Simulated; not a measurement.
Input and command of a calculation (plane waves; scalar-relativistic PAW potentials unless the input names others):

```yaml
crystal:
  lattice:
    - [2.9345933425, 0.0, 0.0]
    - [-1.4672966713, 2.5414323844, 0.0]
    - [0.0, 0.0, 4.9418452496]
  atoms:
    - { symbol: Ag, position: [0.3333333333, 0.6666666667, 0.25] }
    - { symbol: Ag, position: [0.6666666667, 0.3333333333, 0.75] }
basis:
  ecutwfc: 420
kpoints:
  mp_grid: { grid: [21, 21, 12] }
hamiltonian:
  xc: pbe
scf:
  occupations: { method: gaussian, width: 1.0 }
  max_iter: 75
output:
  forces: true
  eigenvalues: true
  stress: true
```

```bash
dft run input.yaml --threads 1 --pin off --max-ram 1331MiB --backend cpu --events-out ev --progress --plain --runs-dir out
```

Abridged log:
```
Basis set: ecut = 420 eV, 713 PW (Γ), exchange–correlation on 40×40×72 points (8 copies of the dense FFT grid, shifted against one another)
Bands: 25, of which v1, the nominal top of the filled ones, is band 19 counted from 1 (18 counted from 0)
Symmetry: 24 space group operations
k-points: 336 of 5292
SCF iter   1: F=—  HF=-15181.224173 eV  |F-HF|=—  |Δ(HF+E_count)|=         —  Δρ=1.22e-3  dr2=2.69e-4  ethr=1.77e-3  ⟨swp⟩=4.7  Hψ=29960  notcnv=0
SCF iter   2: F=—  HF=-15181.224897 eV  |F-HF|=—  |Δ(HF+E_count)|=   7.24e-4  Δρ=6.53e-4  dr2=6.13e-5  ethr=7.08e-7  ⟨swp⟩=3.2  Hψ=19169  notcnv=0
SCF iter   3: F=—  HF=-15181.225013 eV  |F-HF|=—  |Δ(HF+E_count)|=   1.16e-4  Δρ=2.04e-4  dr2=8.69e-6  ethr=1.61e-7  ⟨swp⟩=2.0  Hψ=11674  notcnv=0
SCF iter   4: F=—  HF=-15181.225025 eV  |F-HF|=—  |Δ(HF+E_count)|=   1.14e-5  Δρ=4.11e-5  dr2=4.54e-7  ethr=2.29e-8  ⟨swp⟩=2.0  Hψ=11850  notcnv=0
SCF iter   5: F=-15181.225025 eV  HF=-15181.225025 eV  |F-HF|=4.52e-9  |Δ(HF+E_count)|=   1.40e-7  Δρ=9.61e-6  dr2=2.94e-8  ethr=1.20e-9  ⟨swp⟩=2.2  Hψ=12399  notcnv=0
SCF iter   6: F=-15181.225025 eV  HF=-15181.225025 eV  |F-HF|=2.55e-11  |Δ(HF+E_count)|=   2.65e-9  Δρ=1.45e-6  dr2=6.96e-10  ethr=7.73e-11  ⟨swp⟩=4.2  Hψ=29504  notcnv=0
SCF 1 converged in 6 iterations: F = -15181.225025 eV  dr2 = 6.96e-10
SCF converged after 6 iterations
Free energy (F): -15181.225025 eV
Harris-Foulkes:  -15181.225025 eV  (|F-HF|=2.55e-11)
Internal energy: -15180.954189 eV  (E = F + TS)
E sigma→0 (E₀):  -15181.089607 eV
Entropy (-TS):   -0.270836 eV (-135.418 meV/atom)
Fermi energy:    15.683704 eV
--- Forces (eV/Å), atoms counted from 1 ---
  atom   1  Ag     0.00000000     0.00000000     0.00000000
  atom   2  Ag     0.00000000     0.00000000     0.00000000
--- Stress (GPa, compression-positive) ---
       -1.562082       0.000000       0.000000
        0.000000      -1.562082       0.000000
        0.000000       0.000000      -3.510818
  P = ⅓ Tr σ = -2.2117 GPa (-22.117 kbar)
```

Question: What should be changed?

Answer: The fault is a smearing of electronvolts (scf.occupations: {"method": "gaussian", "width": 0.1} → {"method": "gaussian", "width": 1.0}, the first being the value of the sound run). Setting it back cures it. The run converged all the same, with an energy at zero smearing 1.43 meV/atom below the reference's, pressure -2.21 GPa, largest force 0.000 eV/Å, no gap on the mesh, so convergence alone doesn't show that an input is right. A reference run from the same start on usual settings converged with pressure -2.48 GPa, largest force 0.000 eV/Å, no gap on the mesh.

Timing: of two timed runs behind this (inputs of 2 atoms), the shorter needed 34 s of wall time and the longer 38 s, on one thread (processor not recorded). For example: PBE single point, 38 s. The program was a development build.
